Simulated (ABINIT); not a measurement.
**TaS2: band structure with LDA**

TaS2:

```
Ta S
1.0
     3.33852    0.00000    0.00000
    -1.66926    2.89124    0.00000
     0.00000    0.00000   12.55107
Ta S
2 4
Direct
  0.00000 0.00000 0.75000
  0.00000 0.00000 0.25000
  0.33333 0.66667 0.37347
  0.66667 0.33333 0.87347
  0.66667 0.33333 0.62653
  0.33333 0.66667 0.12653
```

The cell is a database's computed one.

- Program: ABINIT 10.8.3 (patched build)
- Task: band structure
- Functional: LDA
- Potentials or basis: HGH LDA
- Cutoff: 762 eV
- k mesh: 9 × 9 × 3
- Occupations: fermi-dirac, width 0.05 eV
- Spin: no spin polarisation

```yaml
Pressure: -6.0 GPa
Largest_force: 0.299 eV/Å
Band_gap_on_the_k_mesh: none (metal or under the smearing width)
Valence_electrons_inside_the_program's_atomic_spheres: Ta 1.67; S 3.91
```

Forces in eV/Å, atoms in the order of the input:
```
Ta   0.000  0.000  0.000
Ta   0.000  0.000  0.000
S    0.000  0.000 -0.299
S    0.000  0.000 -0.299
S    0.000  0.000  0.299
S    0.000  0.000  0.299
```

Stress tensor (GPa, compression positive):
```
-6.57  0.00  0.00
 0.00 -6.57  0.00
 0.00  0.00 -4.77
```

Levels at the corners of the path, in eV from the Fermi level:
| point | band 12 | band 13 | band 14 | band 15 | band 16 | band 17 | band 18 | band 19 | band 20 | band 21 |
| --- | --- | --- | --- | --- | --- | --- | --- | --- | --- | --- |
| Γ | -1.35 | -1.35 | -1.33 | -1.33 | -0.36 | 0.69 | 1.61 | 3.17 | 3.17 | 3.31 |
| M | -2.92 | -2.00 | -1.35 | -1.19 | -1.01 | -0.40 | -0.14 | 3.55 | 3.59 | 3.97 |
| K | -3.42 | -2.97 | -2.58 | -1.76 | -1.76 | 0.69 | 0.69 | 2.32 | 2.36 | 4.21 |
| Γ | -1.35 | -1.35 | -1.33 | -1.33 | -0.36 | 0.69 | 1.61 | 3.17 | 3.17 | 3.31 |
| A | -1.47 | -1.34 | -1.34 | -1.34 | -1.34 | 1.33 | 1.33 | 3.21 | 3.21 | 3.21 |
| L | -2.96 | -1.56 | -1.56 | -1.27 | -1.27 | -0.22 | -0.22 | 3.57 | 3.57 | 3.95 |
| H | -3.50 | -2.77 | -2.77 | -1.74 | -1.74 | 0.70 | 0.70 | 2.34 | 2.34 | 3.98 |
| A | -1.47 | -1.34 | -1.34 | -1.34 | -1.34 | 1.33 | 1.33 | 3.21 | 3.21 | 3.21 |

Run time: 14 min on 1 thread of Arm Neoverse V2 (shared host), peak memory 0.54 GiB.

Caveat: spin-orbit coupling is left out, which moves the levels of the heavy elements; HGH potentials are hard and often keep d shells in the core, so these values are rough.
